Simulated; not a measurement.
# AlP (F-43m): equation of state

How stiff is AlP in PBEsol, and what volume does it want? The cell is scaled to several volumes.

All numbers are computed with an electronic-structure code; they aren't measurements. Logs are shortened: lines on timing, memory, paths and dates and some standing lists are left out, and cuts for length are marked.

### Step 1. The structure

The structure is cubic, space group F-43m (No. 216). The conventional cell has a = 5.451 Å, b = 5.451 Å, c = 5.451 Å, α = 90.00°, β = 90.00°, γ = 90.00°. P (site symmetry -43m) has 4 Al at 2.36 Å as nearest neighbours. Al (site symmetry -43m) has 4 P at 2.36 Å as nearest neighbours.

### Step 2. Equation of state, PBEsol

Potentials or basis: all-electron LAPW, scalar-relativistic.

This step only gathers the single runs of the series.

What came out:

| Quantity | Value |
| --- | --- |
| Equilibrium volume | 20.45 Å³/atom |
| Bulk modulus | 87 GPa |
| Pressure derivative of the bulk modulus | 4.1 |

Energy against volume, from the lowest point:
```csv
volume (Å³/atom),energy (meV/atom)
19.031,29.56
19.436,14.31
19.841,4.65
20.246,0.04
20.651,0.00
21.056,4.09
21.461,11.90
```

Zero-point motion and thermal expansion aren't in these numbers.

Time and hardware: the PBEsol equation of state behind this (2 atoms in its input) needed 34 s of wall time on one thread of Intel Xeon Platinum 8375C (Ice Lake). The host was shared, so the time is rough. The program was a development build.
